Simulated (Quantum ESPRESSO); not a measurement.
# YN (F-43m) in Quantum ESPRESSO: equation of state

How stiff is YN in PBE, and what volume does it want? The cell is scaled to several volumes.

Everything below comes from runs of Quantum ESPRESSO 7.5. Logs are shortened: lines on timing, memory, paths and dates and some standing lists are left out, and cuts for length are marked.

### Step 1. Starting point

The structure is cubic, space group F-43m (No. 216). Conventional cell: a = 5.296 Å, b = 5.296 Å, c = 5.296 Å, α = 90.00°, β = 90.00°, γ = 90.00°. Around Y (site symmetry -43m) lie 4 N at 2.29 Å. N (site symmetry -43m) is surrounded by 4 Y at 2.29 Å.

The cell comes from a database or a generator and needn't be the stable form of this composition.

### Step 2. Single point, PBE, 17.45 Å³/atom

Input file pw.in:

```
&CONTROL
  calculation = 'scf'
  prefix = 'pwscf'
  outdir = './tmp'
  pseudo_dir = './pseudo'
  tprnfor = .true.
  tstress = .true.
  disk_io = 'nowf'
/
&SYSTEM
  ibrav = 0
  nat = 2
  ntyp = 2
  ecutwfc = 60
  ecutrho = 480
  nbnd = 14
  occupations = 'smearing'
  smearing = 'fd'
  degauss = 0.00367493
/
&ELECTRONS
  conv_thr = 4d-10
  electron_maxstep = 120
  mixing_beta = 0.5
/
ATOMIC_SPECIES
Y     88.9058 Y_pbe_v1.uspp.F.UPF
N     14.0070 N.pbe-n-radius_5.UPF
CELL_PARAMETERS angstrom
   0.0000000000    2.5939371588    2.5939371588
   2.5939371588    0.0000000000    2.5939371588
   2.5939371588    2.5939371588    0.0000000000
ATOMIC_POSITIONS crystal
Y      0.0000000000    0.0000000000    0.0000000000
N      0.2500000000    0.2500000000    0.2500000000
K_POINTS automatic
9 9 9 0 0 0
```

Potentials or basis: SSSP 1.3 efficiency PBE.

Started as:

```
$ OMP_NUM_THREADS=1 pw.x -in pw.in > pw.out
```

pw.out:

```text
This program is part of the open-source Quantum ESPRESSO suite
     for quantum simulation of materials; please cite
[... 9 lines left out ...]
     --------------------
     sticks:   dense  smooth     PW     G-vecs:    dense   smooth      PW
     Sum        1585     805    241                41703    14841    2445

     Using Slab Decomposition

     bravais-lattice index     =            0
     lattice parameter (alat)  =       6.9322  a.u.
     unit-cell volume          =     235.5618 (a.u.)^3
     number of atoms/cell      =            2
     number of atomic types    =            2
     number of electrons       =        16.00
     number of Kohn-Sham states=           14
     kinetic-energy cutoff     =      60.0000  Ry
     charge density cutoff     =     480.0000  Ry
     scf convergence threshold =      4.0E-10
     mixing beta               =       0.5000
     number of iterations used =            8  plain     mixing
     Exchange-correlation= PBE
                           (   1   4   3   4   0   0   0)

     celldm(1)=   6.932236  celldm(2)=   0.000000  celldm(3)=   0.000000
     celldm(4)=   0.000000  celldm(5)=   0.000000  celldm(6)=   0.000000

     crystal axes: (cart. coord. in units of alat)
               a(1) = (   0.000000   0.707107   0.707107 )
               a(2) = (   0.707107   0.000000   0.707107 )
               a(3) = (   0.707107   0.707107   0.000000 )

     reciprocal axes: (cart. coord. in units 2 pi/alat)
               b(1) = ( -0.707107  0.707107  0.707107 )
               b(2) = (  0.707107 -0.707107  0.707107 )
               b(3) = (  0.707107  0.707107 -0.707107 )

     PseudoPot. # 1 for Y  read from file:
     Y_pbe_v1.uspp.F.UPF
     Pseudo is Ultrasoft + core correction, Zval = 11.0
     Generated by new atomic code, or converted to UPF format
     Using radial grid of  885 points,  6 beta functions with:
                l(1) =   0
                l(2) =   0
                l(3) =   1
                l(4) =   1
                l(5) =   2
                l(6) =   2
     Q(r) pseudized with  6 coefficients,  rinner =    1.200   1.200   1.200
                                                       1.200   1.200

     PseudoPot. # 2 for N  read from file:
     N.pbe-n-radius_5.UPF
     Pseudo is Ultrasoft + core correction, Zval =  5.0
     Generated using "atomic" code by A. Dal Corso  v.5.1
     Using radial grid of 1085 points,  4 beta functions with:
                l(1) =   0
                l(2) =   0
                l(3) =   1
                l(4) =   1
     Q(r) pseudized with 0 coefficients

     atomic species   valence    mass     pseudopotential
     Y                11.00    88.90580     Y ( 1.00)
     N                 5.00    14.00700     N ( 1.00)

     24 Sym. Ops. (no inversion) found

   Cartesian axes

     site n.     atom                  positions (alat units)
         1        Y      tau(   1) = (   0.0000000   0.0000000   0.0000000  )
         2        N      tau(   2) = (   0.3535534   0.3535534   0.3535534  )

     number of k points=    35  Fermi-Dirac smearing, width (Ry)=  0.0037
                       cart. coord. in units 2pi/alat
        k(    1) = (   0.0000000   0.0000000   0.0000000), wk =   0.0027435
        k(    2) = (   0.0785674   0.0785674  -0.0785674), wk =   0.0219479
        k(    3) = (   0.1571348   0.1571348  -0.1571348), wk =   0.0219479
        k(    4) = (   0.2357023   0.2357023  -0.2357023), wk =   0.0219479
        k(    5) = (   0.3142697   0.3142697  -0.3142697), wk =   0.0219479
        k(    6) = (   0.1571348   0.0000000  -0.0000000), wk =   0.0164609
[... 27 lines left out ...]
        k(   34) = (  -0.0000000  -0.4714045   0.6285394), wk =   0.0658436
        k(   35) = (  -0.0785674  -0.3928371   0.7071068), wk =   0.0658436

     Dense  grid:    41703 G-vectors     FFT dimensions: (  50,  50,  50)

     Smooth grid:    14841 G-vectors     FFT dimensions: (  36,  36,  36)

     Check: negative core charge=   -0.000003

     Initial potential from superposition of free atoms

     starting charge      15.9955, renormalised to      16.0000

     negative rho (up, down):  4.339E-02 0.000E+00
     Starting wfcs are   17 randomized atomic wfcs

     Self-consistent Calculation

     iteration #  1     ecut=    60.00 Ry     beta= 0.50
     Davidson diagonalization with overlap
     ethr =  1.00E-02,  avg # of iterations =  2.2

     negative rho (up, down):  4.382E-02 0.000E+00

     total energy              =    -107.48364921 Ry
     estimated scf accuracy    <       1.09358410 Ry

     iteration #  2     ecut=    60.00 Ry     beta= 0.50
     Davidson diagonalization with overlap
     ethr =  6.83E-03,  avg # of iterations =  2.0

     negative rho (up, down):  4.346E-02 0.000E+00

     total energy              =    -107.74583694 Ry
     estimated scf accuracy    <       0.85173263 Ry
[... 55 lines left out ...]
     iteration #  9     ecut=    60.00 Ry     beta= 0.50
     Davidson diagonalization with overlap
     ethr =  3.88E-10,  avg # of iterations =  2.2

     negative rho (up, down):  4.368E-02 0.000E+00

     total energy              =    -107.90364022 Ry
     estimated scf accuracy    <          3.3E-09 Ry

     iteration # 10     ecut=    60.00 Ry     beta= 0.50
     Davidson diagonalization with overlap
     ethr =  2.04E-11,  avg # of iterations =  2.8

     negative rho (up, down):  4.368E-02 0.000E+00

     End of self-consistent calculation

          k = 0.0000 0.0000 0.0000 (  1837 PWs)   bands (ev):

   -30.9522 -10.8225 -10.8225 -10.8225  -2.7921   7.4719   7.4719   7.4719
    11.3588  14.7705  14.7705  18.0221  18.0221  18.0221

          k = 0.0786 0.0786-0.0786 (  1868 PWs)   bands (ev):

   -30.9445 -10.9254 -10.8334 -10.8334  -2.6673   7.2896   7.5499   7.5499
    11.9207  14.5650  14.5650  17.7297  18.3217  18.3217

          k = 0.1571 0.1571-0.1571 (  1862 PWs)   bands (ev):

   -30.9251 -11.1722 -10.8608 -10.8608  -2.3822   7.1134   7.7323   7.7323
    13.0294  14.3351  14.3351  17.2323  18.6082  18.6083

          k = 0.2357 0.2357-0.2357 (  1853 PWs)   bands (ev):

   -30.9028 -11.4327 -10.8917 -10.8917  -2.1118   7.2657   7.9051   7.9051
    13.6781  14.4941  14.4941  16.7678  18.1874  18.1874
[... 123 lines left out ...]
   -30.8838 -11.4612 -11.0480 -10.9851  -1.8510   6.7446   8.3582   8.6142
    12.1215  14.4043  15.7783  17.6395  17.9189  18.6611

          k =-0.1571-0.4714 0.6285 (  1843 PWs)   bands (ev):

   -30.8724 -11.5173 -11.1300 -11.0090  -1.7238   7.0845   8.2672   8.8241
    11.9571  14.0269  15.6836  17.5228  18.0925  19.3837

          k =-0.0786-0.3928 0.5500 (  1846 PWs)   bands (ev):

   -30.8698 -11.5088 -11.1865 -11.0002  -1.6932   7.4658   8.0216   8.8176
    11.8406  14.0508  15.3419  17.7119  18.1607  19.6373

          k = 0.0000-0.3143 0.4714 (  1846 PWs)   bands (ev):

   -30.8772 -11.4755 -11.1525 -10.9640  -1.7755   7.4764   7.8532   8.5785
    12.4157  13.8668  15.3422  17.7305  18.3118  18.9509

          k =-0.0786-0.5500 0.7071 (  1837 PWs)   bands (ev):

   -30.8667 -11.5731 -11.1018 -11.0530  -1.6696   6.6968   8.7544   9.0819
    11.5614  14.1774  16.0412  17.1082  17.7694  20.5319

          k =-0.0000-0.4714 0.6285 (  1848 PWs)   bands (ev):

   -30.8650 -11.5377 -11.1772 -11.0441  -1.6408   7.0465   8.4890   9.0860
    11.4444  14.0120  15.6926  17.3108  18.1815  21.2212

          k =-0.0786-0.3928 0.7071 (  1846 PWs)   bands (ev):

   -30.8659 -11.5071 -11.1934 -11.0507  -1.6431   7.3667   8.0780   9.0958
    11.5309  13.7872  15.8477  17.2749  18.3907  20.7662

     the Fermi energy is    10.3232 ev

!    total energy              =    -107.90364022 Ry
     estimated scf accuracy    <          1.3E-10 Ry
     smearing contrib. (-TS)   =      -0.00000000 Ry
     internal energy E=F+TS    =    -107.90364022 Ry

     The total energy is F=E-TS. E is the sum of the following terms:
     one-electron contribution =     -20.94179992 Ry
     hartree contribution      =      17.87741278 Ry
     xc contribution           =     -27.56171657 Ry
     ewald contribution        =     -77.27753651 Ry

     convergence has been achieved in  10 iterations

     negative rho (up, down):  4.368E-02 0.000E+00

     Forces acting on atoms (cartesian axes, Ry/au):

     atom    1 type  1   force =     0.00000000    0.00000000    0.00000000
     atom    2 type  2   force =    -0.00000000   -0.00000000    0.00000000

     Total force =     0.000000     Total SCF correction =     0.000000

     Computing stress (Cartesian axis) and pressure

     negative rho (up, down):  4.368E-02 0.000E+00
          total   stress  (Ry/bohr**3)                   (kbar)     P=       61.74
   0.00041968   0.00000000   0.00000000           61.74        0.00        0.00
   0.00000000   0.00041968   0.00000000            0.00       61.74        0.00
   0.00000000   0.00000000   0.00041968            0.00        0.00       61.74

=------------------------------------------------------------------------------=
   JOB DONE.
=------------------------------------------------------------------------------=
```

Wall time 23 s (1 thread of Intel Xeon Platinum 8259CL at 2.50GHz (Skylake/Cascade Lake), shared host); peak memory 0.21 GiB.

Results:

```
Free energy            : -1468.1038 eV
Pressure               : 6.2 GPa
Band gap on the k mesh : 2.26 eV, indirect (least direct gap 2.36 eV)
```

Caveat: an odd mesh through Γ misses points on the zone boundary, where band edges often lie.

### Step 3. Single point, PBE, 17.82 Å³/atom

Edit pw.in of step 2 so:

```diff
@@ -29,5 +29,5 @@
 CELL_PARAMETERS angstrom
-   0.0000000000    2.5939371588    2.5939371588
-   2.5939371588    0.0000000000    2.5939371588
-   2.5939371588    2.5939371588    0.0000000000
+   0.0000000000    2.6122049237    2.6122049237
+   2.6122049237    0.0000000000    2.6122049237
+   2.6122049237    2.6122049237    0.0000000000
 ATOMIC_POSITIONS crystal
```

Potentials or basis: SSSP 1.3 efficiency PBE.

Started as:

```
$ OMP_NUM_THREADS=1 pw.x -in pw.in > pw.out
```

Wall time 23 s (1 thread of Intel Xeon Platinum 8259CL at 2.50GHz (Skylake/Cascade Lake), shared host); peak memory 0.21 GiB.

The run converged. Its results:

| Property | Result |
| --- | --- |
| Free energy | -1468.1266 eV |
| Pressure | 3.4 GPa |
| Band gap on the k mesh | 2.21 eV, indirect (least direct gap 2.35 eV) |

Caveat: an odd mesh through Γ misses points on the zone boundary, where band edges often lie.

### Step 4. Single point, PBE, 18.20 Å³/atom

Edit pw.in of step 3 so:

```diff
@@ -29,5 +29,5 @@
 CELL_PARAMETERS angstrom
-   0.0000000000    2.6122049237    2.6122049237
-   2.6122049237    0.0000000000    2.6122049237
-   2.6122049237    2.6122049237    0.0000000000
+   0.0000000000    2.6302206994    2.6302206994
+   2.6302206994    0.0000000000    2.6302206994
+   2.6302206994    2.6302206994    0.0000000000
 ATOMIC_POSITIONS crystal
```

Started as:

```
$ OMP_NUM_THREADS=1 pw.x -in pw.in > pw.out
```

It took 24 s on 1 thread of Intel Xeon Platinum 8259CL at 2.50GHz (Skylake/Cascade Lake), shared host; peak memory 0.21 GiB.

It converged, with:

* Free energy: -1468.1372 eV
* Pressure: 0.9 GPa
* Band gap on the k mesh: 2.15 eV, indirect (least direct gap 2.34 eV)

Caveat: an odd mesh through Γ misses points on the zone boundary, where band edges often lie.

### Step 5. Single point, PBE, 18.57 Å³/atom

Edit pw.in of step 4 so:

```diff
@@ -29,5 +29,5 @@
 CELL_PARAMETERS angstrom
-   0.0000000000    2.6302206994    2.6302206994
-   2.6302206994    0.0000000000    2.6302206994
-   2.6302206994    2.6302206994    0.0000000000
+   0.0000000000    2.6479930000    2.6479930000
+   2.6479930000    0.0000000000    2.6479930000
+   2.6479930000    2.6479930000    0.0000000000
 ATOMIC_POSITIONS crystal
```

Started as:

```
$ OMP_NUM_THREADS=1 pw.x -in pw.in > pw.out
```

It took 29 s on 1 thread of Intel Xeon Platinum 8259CL at 2.50GHz (Skylake/Cascade Lake), shared host; peak memory 0.22 GiB.

Results (log left out):

```
Free energy            : -1468.1368 eV
Pressure               : -1.3 GPa
Band gap on the k mesh : 2.10 eV, indirect (least direct gap 2.33 eV)
```

Caveat: an odd mesh through Γ misses points on the zone boundary, where band edges often lie.

### Step 6. Single point, PBE, 18.94 Å³/atom

Edit pw.in of step 5 so:

```diff
@@ -29,5 +29,5 @@
 CELL_PARAMETERS angstrom
-   0.0000000000    2.6479930000    2.6479930000
-   2.6479930000    0.0000000000    2.6479930000
-   2.6479930000    2.6479930000    0.0000000000
+   0.0000000000    2.6655298886    2.6655298886
+   2.6655298886    0.0000000000    2.6655298886
+   2.6655298886    2.6655298886    0.0000000000
 ATOMIC_POSITIONS crystal
```

Potentials or basis: SSSP 1.3 efficiency PBE.

Started as:

```
$ OMP_NUM_THREADS=1 pw.x -in pw.in > pw.out
```

Run time: 28 s. Hardware: 1 thread of Intel Xeon Platinum 8259CL at 2.50GHz (Skylake/Cascade Lake), shared host; peak memory 0.22 GiB.

Results (log left out):

```
Free energy            : -1468.1264 eV
Pressure               : -3.4 GPa
Band gap on the k mesh : 2.05 eV, indirect (least direct gap 2.31 eV)
```

Caveat: an odd mesh through Γ misses points on the zone boundary, where band edges often lie.

### Step 7. Single point, PBE, 19.31 Å³/atom

Edit pw.in of step 6 so:

```diff
@@ -29,5 +29,5 @@
 CELL_PARAMETERS angstrom
-   0.0000000000    2.6655298886    2.6655298886
-   2.6655298886    0.0000000000    2.6655298886
-   2.6655298886    2.6655298886    0.0000000000
+   0.0000000000    2.6828390092    2.6828390092
+   2.6828390092    0.0000000000    2.6828390092
+   2.6828390092    2.6828390092    0.0000000000
 ATOMIC_POSITIONS crystal
```

Started as:

```
$ OMP_NUM_THREADS=1 pw.x -in pw.in > pw.out
```

Run time: 30 s. Hardware: 1 thread of Intel Xeon Platinum 8259CL at 2.50GHz (Skylake/Cascade Lake), shared host; peak memory 0.22 GiB.

It converged, with:

```yaml
Free_energy: -1468.1070 eV
Pressure: -5.2 GPa
Band_gap_on_the_k_mesh: 2.00 eV, indirect (least direct gap 2.30 eV)
```

Caveat: an odd mesh through Γ misses points on the zone boundary, where band edges often lie.

### Step 8. Single point, PBE, 19.68 Å³/atom

Edit pw.in of step 7 so:

```diff
@@ -29,5 +29,5 @@
 CELL_PARAMETERS angstrom
-   0.0000000000    2.6828390092    2.6828390092
-   2.6828390092    0.0000000000    2.6828390092
-   2.6828390092    2.6828390092    0.0000000000
+   0.0000000000    2.6999276165    2.6999276165
+   2.6999276165    0.0000000000    2.6999276165
+   2.6999276165    2.6999276165    0.0000000000
 ATOMIC_POSITIONS crystal
```

Started as:

```
$ OMP_NUM_THREADS=1 pw.x -in pw.in > pw.out
```

Run time: 28 s. Hardware: 1 thread of Intel Xeon Platinum 8259CL at 2.50GHz (Skylake/Cascade Lake), shared host; peak memory 0.23 GiB.

It converged, with:

- Free energy: -1468.0793 eV
- Pressure: -6.9 GPa
- Band gap on the k mesh: 1.95 eV, indirect (least direct gap 2.29 eV)

Caveat: an odd mesh through Γ misses points on the zone boundary, where band edges often lie.

### Step 9. Equation of state, PBE

Potentials or basis: SSSP 1.3 efficiency PBE.

This step only gathers the single runs of the series.

What came out:

```yaml
Equilibrium_volume: 18.37 Å³/atom
Bulk_modulus: 112 GPa
Pressure_derivative_of_the_bulk_modulus: 3.9
```

Energy against volume, from the lowest point:
| volume (Å³/atom) | energy (meV/atom) |
| --- | --- |
| 17.453 | 16.70 |
| 17.825 | 5.31 |
| 18.196 | 0.00 |
| 18.567 | 0.20 |
| 18.939 | 5.40 |
| 19.310 | 15.12 |
| 19.681 | 28.94 |
